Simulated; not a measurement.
VCo (Pm-3m); spiral at 0.167 of the way from Γ to R.

```
V Co
1.0
     2.89043    0.00000    0.00000
     0.00000    2.89043    0.00000
     0.00000    0.00000    2.89043
V Co
1 1
Direct
  0.00000 0.00000 0.00000
  0.50000 0.50000 0.50000
```

The geometry is a structure from the Materials Project, held fixed and not relaxed.

Functional, mesh and filling: PBE, 12×12×12 k mesh, Fermi–Dirac smearing of 0.08 eV, spiral q = (0.0833, 0.0833, 0.0833), mesh shifted by (0.5, 0.5, 0.5) steps. LAPW is all-electron LAPW. Site moments are integrated in spheres about the atoms. Start moments (μB): V1 0.6, Co2 1.2.

The self-consistent cycle went as follows.

```csv
iteration,Harris–Foulkes energy less the last (meV),density residual (eV),∫|m| (μB)
1,-950.489,4.2e+00,0.8926
2,-13862.354,8.3e+01,1.4403
3,-130.567,1.3e+00,1.0680
4,103.868,6.3e-03,1.4067
5,-73.775,4.2e-01,1.7205
6,-3.614,3.3e-02,1.7810
7,-11.553,5.3e-02,1.8137
8,-155.647,7.9e-01,1.9098
9,-1.322,1.3e-02,1.8321
10,1.118,4.3e-04,1.8544
11,1.020,6.9e-05,1.8613
12,0.057,4.1e-04,1.8840
13,0.055,3.2e-08,1.8947
14,0.032,1.0e-05,1.8967
15,0.031,1.9e-06,1.8952
16,0.031,8.8e-09,1.8948
17,0.031,2.1e-09,1.8947
18,0.000,9.5e-10,1.8947
19,0.000,4.7e-09,1.8948
```

Site moments (μB): V1 0.58, Co2 1.26. Cell moment 1.83 μB in the turning frame.

The runs typed with the search for lower states off end where their start leads. These are results for the start and cell typed. The real compound can order otherwise, in a larger cell, or not at all, since semilocal functionals without spin fluctuations often overstate magnetism; near a collapse of the moment, mesh and smearing move it by tens of per cent.

Run time: the run behind this (2 atoms in its input) needed 9.3 min (wall time) on 2 threads of Arm Neoverse N1, with a peak memory of 1.4 GiB. Launch command: `dft run input.yaml --threads 2 --pin off --max-ram 5120MiB --backend cpu --events-out ev --progress --plain --runs-dir out`. The host was shared, and the program was a development build.
